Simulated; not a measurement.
# SiRu (Pm-3m): convergence with k mesh

Aim: find how far k mesh must go before the results for SiRu settle, at PBE. This setting moves, with any that are tied to it; all else stays.

Program: an electronic-structure code. These are calculated values, not measurements. Logs are shortened: lines on timing, memory, paths and dates and some standing lists are left out, and cuts for length are marked.

### Step 1. Starting point

Symmetry: Pm-3m, No. 221, cubic system. Conventional cell: a = 2.916 Å, b = 2.916 Å, c = 2.916 Å, α = 90.00°, β = 90.00°, γ = 90.00°. Ru (site symmetry m-3m) has 8 Si at 2.53 Å as nearest neighbours. Around Si (site symmetry m-3m) lie 8 Ru at 2.53 Å.

The cell comes from a database or a generator and needn't be the stable form of this composition.

### Step 2. With k mesh 3 × 3 × 3

Input file input.yaml:

```yaml
crystal:
  lattice:
    - [2.91612407, 0.0, 0.0]
    - [0.0, 2.91612407, 0.0]
    - [0.0, 0.0, 2.91612407]
  atoms:
    - { symbol: Ru, position: [0.0, 0.0, 0.0] }
    - { symbol: Si, position: [0.5, 0.5, 0.5] }
hamiltonian:
  xc: pbe
  pseudopotentials: { kind: paw }
kpoints:
  mp_grid: { grid: [3, 3, 3] }
scf:
  occupations: { method: fermi_dirac, width: 0.05 }
output:
  forces: true
  stress: true
  eigenvalues: true
```

Potentials or basis: built-in PAW.

On the command line:

```
> dft run input.yaml --threads 2 --pin off --max-ram 5632MiB --backend cpu --events-out ev --progress --plain --runs-dir out
```

Standard output:

```text
Warning: RAYON_NUM_THREADS=2 ignored (pool sized by the plan → 2); use --threads N
Engine: dft, x86_64-unknown-linux-gnu
Pseudopotentials: kind: paw
Pseudopotential: Ru, paw, valence charge 16, recommended cutoff 420 eV (normal), Ru.paw
Pseudopotential: Si, paw, valence charge 4, recommended cutoff 420 eV (normal), Si.paw
Functional definition: PBE
  parameter kappa = 0.804
  parameter beta = 0.06672455060314922
  exchange = pbe_x(kappa = kappa, mu = beta*pi^2/3)
  correlation = pbe_c(beta = beta)
Crystal: 2 atoms, lattice volume = 24.798 Å³
Basis set: ecut = 420 eV, 461 PW (Γ), exchange–correlation on 40×40×40 points (8 copies of the dense FFT grid, shifted against one another)
Bands: 14, of which v1, the nominal top of the filled ones, is band 10 counted from 1 (9 counted from 0)
Symmetry: 48 space group operations
Space group: Pm-3m (ITA 221), of the structure as read, at distance tolerance 2.9e-5 Å
k-points: 4 of 27
Non-local potential: Ru, projectors of the file, l = 0: 3, l = 1: 2, l = 2: 2, l = 3: 1
Non-local potential: Si, projectors of the file, l = 0: 2, l = 1: 2, l = 2: 2
PAW form: soft (Blöchl's): semilocal exchange-correlation on the pseudo side does not see the compensation charge
PAW one-centre angular grid: Ru, 590 points (default); XC on 64 Gauss nodes
PAW one-centre angular grid: Si, 110 points (default); XC on 64 Gauss nodes
Initial density: superposition of atomic densities (neutral atoms: chi_scale 0, normalization atom), corrected by the library's trained network
Initial wavefunctions: pseudopotential atomic-orbital guess
Functional: x = pbe(κ = 0.804, μ = 0.2195149727645171), c = pbe(β = 0.06672455060314922)
SCF iter   1: F=—  HF=-6515.630355 eV  |F-HF|=—  |Δ(HF+E_count)|=         —  Δρ=9.47e-3  dr2=3.66e-2  ethr=1.77e-3  ⟨swp⟩=5.2  Hψ=318  notcnv=0
preconditioner: auto → none  [insulator: Δε(μ)=1.278 eV  Ē_g=9.000 eV  σ=0.050 eV  W_gap=1.00  n_scr=6 (ndim 8)  ℏωp=25.8 eV  f_vac=0.000  D(μ)=0.00/eV (n_scr^D=0)  ε∞_Penn≈9.2]
SCF iter   2: F=—  HF=-6515.621673 eV  |F-HF|=—  |Δ(HF+E_count)|=   8.68e-3  Δρ=3.35e-3  dr2=4.19e-3  ethr=1.83e-4  ⟨swp⟩=2.0  Hψ=102  notcnv=0
SCF iter   3: F=—  HF=-6515.620363 eV  |F-HF|=—  |Δ(HF+E_count)|=   1.31e-3  Δρ=4.43e-4  dr2=2.67e-5  ethr=2.09e-5  ⟨swp⟩=2.5  Hψ=81  notcnv=0
SCF iter   4: F=—  HF=-6515.620392 eV  |F-HF|=—  |Δ(HF+E_count)|=   2.88e-5  Δρ=1.26e-4  dr2=7.71e-7  ethr=1.34e-7  ⟨swp⟩=2.5  Hψ=90  notcnv=0
iter 5 did not close the SCF: its close was put off for the readings that it lacked (scf_convergence_deferred on its scf_iter line)
SCF iter   5: F=-6515.620393 eV  HF=-6515.620393 eV  |F-HF|=3.06e-8  |Δ(HF+E_count)|=   9.07e-7  Δρ=1.09e-5  dr2=3.49e-8  ethr=3.86e-9  ⟨swp⟩=2.5  Hψ=96  notcnv=0
SCF iter   6: F=-6515.620393 eV  HF=-6515.620393 eV  |F-HF|=3.65e-10  |Δ(HF+E_count)|=   7.03e-9  Δρ=1.27e-6  dr2=4.69e-10  ethr=1.75e-10  ⟨swp⟩=2.0  Hψ=183  notcnv=0
SCF 1 converged in 6 iterations: F = -6515.620393 eV  dr2 = 4.69e-10
SCF converged after 6 iterations
Free energy (F): -6515.620393 eV
Harris-Foulkes:  -6515.620393 eV  (|F-HF|=3.65e-10)
Internal energy: -6515.620386 eV  (E = F + TS)
E sigma→0 (E₀):  -6515.620389 eV
Entropy (-TS):   -0.000007 eV (-0.004 meV/atom)
Fermi energy:    19.697128 eV
--- Per-component energies (eV) ---
  E_band       = -63.853818
  E_kinetic    = 564.011227
  E_local      = -1650.819800  (includes V_loc(G=0)·N_el)
  E_nonlocal   = 367.877746
  E_hartree    = 585.471948
  E_xc         = -248.984710
  E_vxc        = -290.502326  (∫ρ·V_xc dr)
  E_paw        = -3974.327224  (= ΣΔE_a)
  E_vpaw       = -225.363380  (= ΣTr[D̂ρ^β])
  E_aug_tail   = -0.000214  (compensation charges beyond the density's cutoff)
  E_ewald      = -2158.849359
  E_smearing   = -0.000007  (= −TS)
  E_closure    = 0.000000  (closes the sum)
  Σ components = -6515.620393   (vs F -6515.620393, Δ=0.00e0)
--- Forces (eV/Å), atoms counted from 1 ---
  atom   1  Ru    -0.00000000     0.00000000     0.00000000
  atom   2  Si    -0.00000000     0.00000000     0.00000000
  max |Σ_I F_I| component: 5.46e-31 eV/Å
--- Stress (GPa, compression-positive) ---
        4.180555      -0.000000      -0.000000
       -0.000000       4.180555       0.000000
        0.000000       0.000000       4.180555
  P = ⅓ Tr σ = 4.1806 GPa (41.806 kbar)
--- Band table (eV) ---
  k-point 0: bands = ["-53.0654", "-23.0114", "-23.0114", "-23.0114", "6.3865", "14.6074", "14.6074", "18.8780", "18.8780", "18.8780", "22.2100", "22.2100", "22.2100", "29.0279"]
  k-point 1: bands = ["-53.0483", "-23.2260", "-22.9924", "-22.9924", "8.4066", "13.2298", "15.3285", "16.8141", "16.8141", "19.1338", "20.4120", "25.8771", "25.9305", "25.9305"]
  k-point 2: bands = ["-53.0317", "-23.2018", "-23.1959", "-22.9734", "9.6277", "13.6387", "15.1680", "16.5095", "17.2336", "17.6342", "20.6507", "23.0229", "26.0472", "26.5121"]
  k-point 3: bands = ["-53.0152", "-23.1784", "-23.1718", "-23.1718", "10.6896", "13.6130", "13.6130", "17.7191", "18.0839", "18.0839", "20.2772", "23.4102", "23.4102", "27.6046"]
```

Wall time 0.83 s (2 threads of Intel Xeon at 2.50GHz (Skylake/Cascade Lake), shared host); peak memory 0.28 GiB.

Results:

| Item | Value |
| --- | --- |
| Free energy | -6515.6204 eV |
| Pressure | 4.2 GPa |
| Band gap on the k mesh | 1.14 eV, indirect (least direct gap 1.28 eV) |

### Step 3. With k mesh 4 × 4 × 4

input.yaml, as its differences from that of step 2:

```diff
@@ -12,3 +12,3 @@
 kpoints:
-  mp_grid: { grid: [3, 3, 3] }
+  mp_grid: { grid: [4, 4, 4] }
 scf:
```

Potentials or basis: built-in PAW.

On the command line:

```
> dft run input.yaml --threads 2 --pin off --max-ram 5632MiB --backend cpu --events-out ev --progress --plain --runs-dir out
```

Run time: 0.82 s. Hardware: 2 threads of Intel Xeon at 2.50GHz (Skylake/Cascade Lake), shared host; peak memory 0.29 GiB.

What came out:

| Item | Value |
| --- | --- |
| Free energy | -6515.5615 eV |
| Pressure | 8.4 GPa |
| Band gap on the k mesh | none (metal or under the smearing width) |

### Step 4. With k mesh 5 × 5 × 5

input.yaml, as its differences from that of step 3:

```diff
@@ -12,3 +12,3 @@
 kpoints:
-  mp_grid: { grid: [4, 4, 4] }
+  mp_grid: { grid: [5, 5, 5] }
 scf:
```

On the command line:

```
> dft run input.yaml --threads 2 --pin off --max-ram 5632MiB --backend cpu --events-out ev --progress --plain --runs-dir out
```

Run time: 0.89 s. Hardware: 2 threads of Intel Xeon at 2.50GHz (Skylake/Cascade Lake), shared host; peak memory 0.28 GiB.

What came out:

- Free energy: -6515.7415 eV
- Pressure: 5.3 GPa
- Band gap on the k mesh: 0.64 eV, direct

### Step 5. With k mesh 7 × 7 × 7

input.yaml, as its differences from that of step 4:

```diff
@@ -12,3 +12,3 @@
 kpoints:
-  mp_grid: { grid: [5, 5, 5] }
+  mp_grid: { grid: [7, 7, 7] }
 scf:
```

On the command line:

```
> dft run input.yaml --threads 2 --pin off --max-ram 5632MiB --backend cpu --events-out ev --progress --plain --runs-dir out
```

Run time: 1 s. Hardware: 2 threads of Intel Xeon at 2.50GHz (Skylake/Cascade Lake), shared host; peak memory 0.29 GiB.

Results:

```
Free energy            : -6515.7046 eV
Pressure               : 6.7 GPa
Band gap on the k mesh : none (metal or under the smearing width)
```

### Step 6. With k mesh 8 × 8 × 8

input.yaml, as its differences from that of step 5:

```diff
@@ -12,3 +12,3 @@
 kpoints:
-  mp_grid: { grid: [7, 7, 7] }
+  mp_grid: { grid: [8, 8, 8] }
 scf:
```

Potentials or basis: built-in PAW.

On the command line:

```
> dft run input.yaml --threads 2 --pin off --max-ram 5632MiB --backend cpu --events-out ev --progress --plain --runs-dir out
```

Run time: 1.2 s. Hardware: 2 threads of Intel Xeon at 2.50GHz (Skylake/Cascade Lake), shared host; peak memory 0.3 GiB.

The run converged. Its results:

```yaml
Free_energy: -6515.7522 eV
Pressure: 5.0 GPa
Band_gap_on_the_k_mesh: none (metal or under the smearing width)
```

### Step 7. With k mesh 10 × 10 × 10

input.yaml, as its differences from that of step 6:

```diff
@@ -12,3 +12,3 @@
 kpoints:
-  mp_grid: { grid: [8, 8, 8] }
+  mp_grid: { grid: [10, 10, 10] }
 scf:
```

On the command line:

```
> dft run input.yaml --threads 2 --pin off --max-ram 5632MiB --backend cpu --events-out ev --progress --plain --runs-dir out
```

Run time: 1.7 s. Hardware: 2 threads of Intel Xeon at 2.50GHz (Skylake/Cascade Lake), shared host; peak memory 0.31 GiB.

It converged, with:

| Property | Result |
| --- | --- |
| Free energy | -6515.7537 eV |
| Pressure | 5.6 GPa |
| Band gap on the k mesh | none (metal or under the smearing width) |

### Step 8. With k mesh 12 × 12 × 12

input.yaml, as its differences from that of step 7:

```diff
@@ -12,3 +12,3 @@
 kpoints:
-  mp_grid: { grid: [10, 10, 10] }
+  mp_grid: { grid: [12, 12, 12] }
 scf:
```

On the command line:

```
> dft run input.yaml --threads 2 --pin off --max-ram 5632MiB --backend cpu --events-out ev --progress --plain --runs-dir out
```

Run time: 2.1 s. Hardware: 2 threads of Intel Xeon at 2.50GHz (Skylake/Cascade Lake), shared host; peak memory 0.33 GiB.

The run converged. Its results:

```yaml
Free_energy: -6515.7402 eV
Pressure: 5.5 GPa
Band_gap_on_the_k_mesh: none (metal or under the smearing width)
```

### Step 9. With k mesh 15 × 15 × 15

input.yaml, as its differences from that of step 8:

```diff
@@ -12,3 +12,3 @@
 kpoints:
-  mp_grid: { grid: [12, 12, 12] }
+  mp_grid: { grid: [15, 15, 15] }
 scf:
```

Potentials or basis: built-in PAW.

On the command line:

```
> dft run input.yaml --threads 2 --pin off --max-ram 5632MiB --backend cpu --events-out ev --progress --plain --runs-dir out
```

Run time: 2.7 s. Hardware: 2 threads of Intel Xeon at 2.50GHz (Skylake/Cascade Lake), shared host; peak memory 0.34 GiB.

Results (log left out):

- Free energy: -6515.7451 eV
- Pressure: 5.7 GPa
- Band gap on the k mesh: none (metal or under the smearing width)

### Step 10. Result

| k mesh | energy less the tightest run, at zero smearing (meV/atom) | pressure (GPa) | gap on the mesh (eV) | SCF cycles | CPU time (s) | peak memory (GiB) |
| --- | --- | --- | --- | --- | --- | --- |
| 3 × 3 × 3 | 61.68 | 4.18 | 1.143 | 6 | 1.1 | 0.28 |
| 4 × 4 × 4 | 94.17 | 8.45 | 0.000 | 6 | 1.2 | 0.29 |
| 5 × 5 × 5 | 1.17 | 5.31 | 0.639 | 6 | 1.3 | 0.28 |
| 7 × 7 × 7 | 21.49 | 6.73 | 0.000 | 6 | 1.6 | 0.29 |
| 8 × 8 × 8 | -3.79 | 4.96 | 0.000 | 6 | 2 | 0.3 |
| 10 × 10 × 10 | -4.34 | 5.60 | 0.000 | 6 | 2.7 | 0.31 |
| 12 × 12 × 12 | 2.66 | 5.47 | 0.000 | 6 | 3.6 | 0.33 |
| 15 × 15 × 15 | 0.00 | 5.66 | 0.000 | 6 | 4.7 | 0.34 |

Against the tightest run, the gap on the mesh stays within 0.01 eV from 7 × 7 × 7 on. Not settled before the last step: the energy (to 1 meV/atom), the pressure (to 0.1 GPa). Meshes of other sizes hit other points, so gaps and Fermi surfaces needn't settle smoothly. The tightest run that finished is the yardstick and may itself not be fully converged.
